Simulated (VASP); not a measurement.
# CdSe (F-43m) in VASP: further runs

Runs on CdSe. Level: PBE. Tasks: single point.

Program: VASP 6.6.1. These are calculated values, not measurements. Logs are shortened: lines on timing, memory, paths and dates and some standing lists are left out, and cuts for length are marked.

**1. The undisturbed crystal**

Symmetry: F-43m, No. 216, cubic system. Conventional cell: a = 6.141 Å, b = 6.141 Å, c = 6.141 Å, α = 90.00°, β = 90.00°, γ = 90.00°. Around Cd (site symmetry -43m) lie 4 Se at 2.66 Å. Se (site symmetry -43m) has 4 Cd at 2.66 Å as nearest neighbours.

Measurements of this composition are mostly on another form, of space group No. 186.

**2. Single point, PBE (all atoms moved at random, cell strained at random)**

Contents of INCAR:

```
SYSTEM = CdSe
PREC = Accurate
ENCUT = 520
EDIFF = 1E-6
ISMEAR = 0
SIGMA = 0.05
LREAL = .False.
LASPH = .True.
NELM = 100
ALGO = Fast
ISIF = 2
LWAVE = .False.
LCHARG = .False.
GGA = PE
NBANDS = 16
```

Contents of KPOINTS:

```
Automatic mesh
0
Gamma
  10 10 10
  0 0 0
```

Contents of POSCAR:

```
CdSe
1.0
   -0.0055878936      3.0489635165      3.0559023294
    3.0419632981      0.0158118967      3.0345025391
    3.0670781166      3.0526785446     -0.0093029217
Cd Se
1 1
Direct
    0.0003664171     -0.0028287403     -0.0052617502
    0.7496335829      0.7528287403      0.7552617502
```

Potentials or basis: VASP PAW PBE potentials, release 64 (Cd, Se).

On the command line:

```bash
$ cat potpaw_PBE.64/Cd/POTCAR potpaw_PBE.64/Se/POTCAR > POTCAR
$ mpirun -np 1 vasp_std > vasp.out
```

OUTCAR:

```text
SYSTEM = CdSe
   PREC = Accurate
   ENCUT = 520
   EDIFF = 1E-6
   ISMEAR = 0
   LREAL = .False.
   LASPH = .True.
   NELM = 100
   ISIF = 2
   GGA = PE

 ion  position               nearest neighbor table
   1  0.000  0.997  0.995-   2 2.59   2 2.64   2 2.65   2 2.69
   2  0.750  0.753  0.755-   1 2.59   1 2.64   1 2.65   1 2.69

  LATTYP: Found a triclinic cell.
 ALAT       =     7.4636087379
 B/A-ratio  =     0.5783795205
 C/A-ratio  =     1.4059741168
 COS(alpha) =     0.0003615613
 COS(beta)  =     0.4692011414
 COS(gamma) =     0.8671651920

  Lattice vectors:

 A1 = (   3.0363754045,   3.0647754132,   6.0904048685)
 A2 = (  -0.0055878936,   3.0489635165,   3.0559023294)
 A3 = (   6.0643996713,  -6.0542063710,   6.0569082096)

Analysis of symmetry for initial positions (statically):
=====================================================================
 Subroutine PRICEL returns:
 Original cell was already a primitive cell.

 Routine SETGRP: Setting up the symmetry group for a
 triclinic supercell.

 Subroutine GETGRP returns: Found  1 space group operations
 (whereof  1 operations were pure point group operations)
 out of a pool of  2 trial point group operations.

The static configuration has the point symmetry C_1 .

Analysis of symmetry for dynamics (positions and initial velocities):
=====================================================================
 Subroutine PRICEL returns:
 Original cell was already a primitive cell.

 Routine SETGRP: Setting up the symmetry group for a
 triclinic supercell.

 Subroutine GETGRP returns: Found  1 space group operations
 (whereof  1 operations were pure point group operations)
 out of a pool of  2 trial point group operations.

The dynamic configuration has the point symmetry C_1 .

 Subroutine INISYM returns: Found  1 space group operations
 (whereof  1 operations are pure point group operations),
 and found     1 'primitive' translations

----------------------------------------------------------------------------------------

                                     Primitive cell

  volume of cell :      56.7442

  direct lattice vectors                    reciprocal lattice vectors
    -0.005587894  3.048963517  3.055902329    -0.163250170  0.164516335  0.162794297
     3.041963298  0.015811897  3.034502539     0.164898687 -0.165173383  0.165099863
     3.067078117  3.052678545 -0.009302922     0.162197376  0.164120589 -0.163451346

  length of vectors
     4.316798443  4.296742532  4.327343413     0.283228222  0.285887719  0.282771814

  position of ions in fractional coordinates (direct lattice)
     0.000366417  0.997171260  0.994738250
     0.749633583  0.752828740  0.755261750

  ion indices of the primitive-cell ions
   primitive index   ion index
                 1           1
                 2           2

----------------------------------------------------------------------------------------

 KPOINTS: Automatic mesh

Automatic generation of k-mesh.
 Grid dimensions read from file:
 generate k-points for:   10   10   10

 Generating k-lattice:

  Cartesian coordinates                     Fractional coordinates (reciprocal lattice)
    -0.016325017  0.016451633  0.016279430     0.100000000  0.000000000 -0.000000000
     0.016489869 -0.016517338  0.016509986     0.000000000  0.100000000  0.000000000
     0.016219738  0.016412059 -0.016345135     0.000000000  0.000000000  0.100000000

  Length of vectors
     0.028322822  0.028588772  0.028277181

  Shift w.r.t. Gamma in fractional coordinates (k-lattice)
     0.000000000  0.000000000  0.000000000

 Subroutine IBZKPT returns following result:
 ===========================================

 Found    504 irreducible k-points:

 Following reciprocal coordinates:
            Coordinates               Weight
  0.000000  0.000000  0.000000      1.000000
  0.100000  0.000000  0.000000      2.000000
  0.200000  0.000000  0.000000      2.000000
  0.300000  0.000000  0.000000      2.000000
  0.400000  0.000000  0.000000      2.000000
  0.500000  0.000000 -0.000000      1.000000
[... 16 lines left out ...]
 -0.400000  0.200000 -0.000000      2.000000
 -0.300000  0.200000 -0.000000      2.000000
 [... further k-points ...]
   k-points           NKPTS =    504   k-points in BZ     NKDIM =    504   number of bands    NBANDS=     16
   number of dos      NEDOS =    301   number of ions     NIONS =      2
   total plane-waves  NPLWV =  32768
   dimension x,y,z NGX =    32 NGY =   32 NGZ =   32
   dimension x,y,z NGXF=    64 NGYF=   64 NGZF=   64
   ions per type =               1   1
   NGX,Y,Z   is equivalent  to a cutoff of  12.32, 12.38, 12.29 a.u.
   NGXF,Y,Z  is equivalent  to a cutoff of  24.65, 24.76, 24.59 a.u.
 SYSTEM =  CdSe
   PREC   = accura    normal or accurate (medium, high low for compatibility)
   ISTART =      0    job   : 0-new  1-cont  2-samecut
   ICHARG =      2    charge: 1-file 2-atom 10-const
   ISPIN  =      1    spin polarized calculation?
   LNONCOLLINEAR =      F non collinear calculations
   LSORBIT =      F    spin-orbit coupling
   LASPH  =      T    aspherical Exc in radial PAW
   ENCUT  =  520.0 eV  38.22 Ry    6.18 a.u.   8.03  7.99  8.05*2*pi/ulx,y,z
   NELM   =    100;   NELMIN=  2; NELMDL= -5     # of ELM steps
   EDIFF  = 0.1E-05   stopping-criterion for ELM
   LREAL  =      F    real-space projection
   EDIFFG = 0.1E-04   stopping-criterion for IOM
   NSW    =      0    number of steps for IOM
   IBRION =     -1    ionic relax: 0-MD 1-quasi-New 2-CG
   NFREE  =      0    steps in history (QN), initial steepest desc. (CG)
   ISIF   =      2    stress and relaxation
   ISYM   =      2    0-nonsym 1-usesym 2-fastsym
   POTIM  = 0.5000    time-step for ionic-motion
   TEBEG  =    0.0;   TEEND  =   0.0 temperature during run
   PSTRESS=    0.0 pullay stress
   NELECT =      18.0000    total number of electrons
   NUPDOWN=      -1.0000    fix difference up-down
   EMIN   =  10.00;   EMAX   =-10.00  energy-range for DOS
   EFERMI =   0.00;   METHOD = LEGACY
   ISMEAR =     0;   SIGMA  =   0.05  broadening in eV -4-tet -1-fermi 0-gaus
   EFERMI_NEDOS =   21; number of points for ismear=-14 and -15
   IALGO  =     68    algorithm
   IMIX   =      4    mixing-type and parameters
     AMIX     =   0.40;   BMIX     =  1.00
     AMIX_MAG =   1.60;   BMIX_MAG =  1.00
  volume/ion in A,a.u.               =      28.37       191.46
  Fermi-wavevector in a.u.,A,eV,Ry     =   1.116499  2.109877 16.960619  1.246570
  Thomas-Fermi vector in A             =   2.253114
   LORBIT       =      0    0 simple, 1 ext, 2 COOP (PROOUT), +10 PAW based schemes
   GGA     = PE    functional components
   LHFCALC =     F    Hartree Fock is set to
   AEXX    =    0.0000 exact exchange contribution
   IVDW    =     0    specifies the selected vdW correction
   LEPSILON=     F    determine dielectric tensor
   LRPA    =     F    only Hartree local field effects (RPA)
 non-spin polarized calculation
 RMM-DIIS sequential band-by-band and
 Gauss-broadening in eV      SIGMA  =   0.05
  energy-cutoff  :      520.00
  volume of cell :       56.74
 maximum number of plane-waves:      1548
   NGX = 17   NGY = 15   NGZ = 17

 number of electron      17.9999999 magnetization

 Free energy of the ion-electron system (eV)
  ---------------------------------------------------
  ext. energy  EPLUGINS =         0.00000000
  ---------------------------------------------------
  free energy    TOTEN  =        -5.46559979 eV

  energy without entropy =       -5.46559979  energy(sigma->0) =       -5.46559979

 E-fermi :   1.1339     XC(G=0):  -8.8461

 val. band max:        0.9100381950   @ k =   0.0000   0.0000   0.0000
 cond. band min:       1.4695832727   @ k =   0.0000   0.0000   0.0000
 fundamental gap:      0.5595450777
 Fermi energy:         1.1339427971

 k-point     1 :       0.0000    0.0000    0.0000
  band No.  band energies     occupation
      1     -11.6771      2.00000
      2      -7.0720      2.00000
      3      -7.0319      2.00000
      4      -7.0048      2.00000
      5      -6.6712      2.00000
      6      -6.6702      2.00000
[... 8 lines left out ...]
     15      11.9137      0.00000
     16      11.9819      0.00000

 k-point     2 :       0.1000    0.0000    0.0000
  band No.  band energies     occupation
      1     -11.6431      2.00000
      2      -7.0589      2.00000
      3      -7.0088      2.00000
      4      -6.9895      2.00000
      5      -6.6719      2.00000
      6      -6.6707      2.00000
[... 8 lines left out ...]
     15      11.3470      0.00000
     16      11.3870      0.00000

 k-point     3 :       0.2000    0.0000    0.0000
  band No.  band energies     occupation
      1     -11.5533      2.00000
      2      -7.0267      2.00000
      3      -6.9773      2.00000
      4      -6.9018      2.00000
      5      -6.6719      2.00000
      6      -6.6692      2.00000
[... 8 lines left out ...]
     15      10.9643      0.00000
     16      11.2724      0.00000

 k-point     4 :       0.3000    0.0000    0.0000
  band No.  band energies     occupation
      1     -11.4411      2.00000
      2      -6.9918      2.00000
      3      -6.9528      2.00000
      4      -6.7275      2.00000
      5      -6.6659      2.00000
      6      -6.6608      2.00000
[... 8 lines left out ...]
     15      11.1279      0.00000
     16      11.2503      0.00000
[... 324 lines left out ...]
 k-point    22 :       0.5000    0.2000    0.0000
  band No.  band energies     occupation
      1     -11.2749      2.00000
      2      -6.9213      2.00000
      3      -6.8870      2.00000
      4      -6.7052      2.00000
      5      -6.6439      2.00000
      6      -6.3608      2.00000
[... 8 lines left out ...]
     15      13.0434      0.00000
     16      13.2763      0.00000

 k-point    23 :      -0.4000    0.2000   -0.0000
  band No.  band energies     occupation
      1     -11.2670      2.00000
      2      -6.9245      2.00000
      3      -6.8924      2.00000
      4      -6.6807      2.00000
      5      -6.6593      2.00000
      6      -6.3177      2.00000
[... 8 lines left out ...]
     15      11.7586      0.00000
     16      13.0822      0.00000

 k-point    24 :      -0.3000    0.2000   -0.0000
  band No.  band energies     occupation
      1     -11.3148      2.00000
      2      -6.9418      2.00000
      3      -6.9057      2.00000
      4      -6.6857      2.00000
      5      -6.6711      2.00000
      6      -6.4541      2.00000
[... 8 lines left out ...]
     15      12.1425      0.00000
     16      13.4388      0.00000

 [... further k-points ...]

------------------------ aborting loop because EDIFF is reached ----------------------------------------

  FORCE on cell =-STRESS in cart. coord.  units (eV):
  Direction    XX          YY          ZZ          XY          YZ          ZX
  --------------------------------------------------------------------------------------
  -------------------------------------------------------------------------------------
  Total        0.9462245      0.9782929      0.9770101      0.0329154      0.2773884      0.3745275
  in kB       26.7167088     27.6221603     27.5859413      0.9293691      7.8320775     10.5748077
  external PRESSURE =      27.3082701 kB  Pullay stress =       0.0000000 kB

 VOLUME and BASIS-vectors are now :
 -----------------------------------------------------------------------------
  energy-cutoff  :      520.00
  volume of cell :       56.74
      direct lattice vectors                 reciprocal lattice vectors
    -0.005587894  3.048963517  3.055902329    -0.163250170  0.164516335  0.162794297
     3.041963298  0.015811897  3.034502539     0.164898687 -0.165173383  0.165099863
     3.067078117  3.052678545 -0.009302922     0.162197376  0.164120589 -0.163451346

 POSITION                                       TOTAL-FORCE (eV/Angst)
 -----------------------------------------------------------------------------------
      6.08430      3.05350      3.01778         0.225711      0.223667      0.064876
      4.60234      4.60308      4.56824        -0.225711     -0.223667     -0.064876
 -----------------------------------------------------------------------------------
    total drift:                                0.000231      0.000238     -0.000047

  FREE ENERGIE OF THE ION-ELECTRON SYSTEM (eV)
  ---------------------------------------------------
  free  energy   TOTEN  =        -5.4655997929 eV

  energy  without entropy=       -5.4655997929  energy(sigma->0) =       -5.46559979
```

Run time: 3.1 min. Hardware: 1 thread of AMD EPYC 9R45 (Zen 5), shared host; peak memory 0.53 GiB.

What came out:

| Quantity | Value |
| --- | --- |
| Free energy | -5.4656 eV |
| Pressure | 2.7 GPa |
| Largest force | 0.324 eV/Å |
| Band gap on the k mesh | 0.56 eV, direct |

Forces in eV/Å, atoms in the order of the input:
```
Cd   0.226  0.224  0.065
Se  -0.226 -0.224 -0.065
```

Stress tensor (GPa, compression positive):
```
2.67 0.09 1.06
0.09 2.76 0.78
1.06 0.78 2.76
```

**3. Single point, PBE (the relaxed cell repeated 2 times)**

Contents of INCAR:

```
SYSTEM = CdSe
PREC     = Accurate       ! precision mode
ENCUT    = 520            ! plane-wave cutoff, eV
EDIFF    = 1E-6           ! SCF threshold, eV
ISMEAR   = 0              ! smearing method
SIGMA    = 0.05           ! smearing width, eV
LREAL    = .False.        ! projectors in reciprocal space
LASPH    = .True.         ! aspherical terms in the spheres
NELM     = 100            ! most SCF steps
ALGO     = Normal         ! electronic algorithm
ISIF     = 2              ! what is computed and relaxed
LWAVE    = .False.        ! write WAVECAR
LCHARG   = .True.         ! write CHGCAR
GGA      = PE             ! functional
LELF     = .True.         ! ELF
LVHAR    = .True.       
NBANDS   = 26             ! bands
```

Contents of KPOINTS:

```
Automatic mesh
0
Gamma
  6 6 4
  0 0 0
```

Contents of POSCAR:

```
CdSe
1.0
    0.0000000000     -3.0984146730     -3.0984146730
    0.0000000000      3.0984146730     -3.0984146730
    6.1968293460      0.0000000000      0.0000000000
Cd Se
2 2
Direct
    0.5000000000      0.5000000000      0.5000000000
    0.0000000000      0.0000000000      0.0000000000
    0.0000000000      0.5000000000      0.2500000000
    0.5000000000      0.0000000000      0.7500000000
```

Potentials or basis: VASP PAW PBE potentials, release 64 (Cd, Se).

On the command line:

```bash
$ cat potpaw_PBE.64/Cd/POTCAR potpaw_PBE.64/Se/POTCAR > POTCAR
$ mpirun -np 1 vasp_std > vasp.out
```

Wall time 1.9 min (1 thread of Intel Xeon Platinum 8375C at 2.90GHz (Ice Lake), shared host); peak memory 0.28 GiB.

Results (log left out):

```yaml
Free_energy: -10.9960 eV
Pressure: 0.2 GPa
Band_gap_on_the_k_mesh: 0.49 eV
```

Levels at points of the mesh, in eV from the valence-band top:
```csv
k point,band 14,band 15,band 16,band 17,band 18,band 19,band 20,band 21,band 22,band 23
"(0.00, 0.00, 0.00)",-1.67,-1.67,0.00,0.00,0.00,0.49,3.24,3.69,5.93,5.93
"(0.50, 0.00, 0.00)",-3.40,-1.87,-1.87,-0.70,-0.70,3.60,3.60,5.87,5.87,6.23
"(0.50, 0.50, 0.00)",-3.83,-1.67,-1.67,-1.67,-1.67,3.24,3.24,3.69,3.69,8.86
"(0.00, 0.00, 0.50)",-2.46,-0.93,-0.93,-0.93,-0.93,3.16,3.16,4.25,4.25,7.52
"(0.50, 0.00, 0.50)",-4.07,-0.67,-0.67,-0.67,-0.67,2.32,2.32,6.42,6.42,6.42
"(0.50, 0.50, 0.50)",-3.73,-2.03,-2.03,-1.98,-1.98,4.79,4.79,5.22,5.22,6.36
```
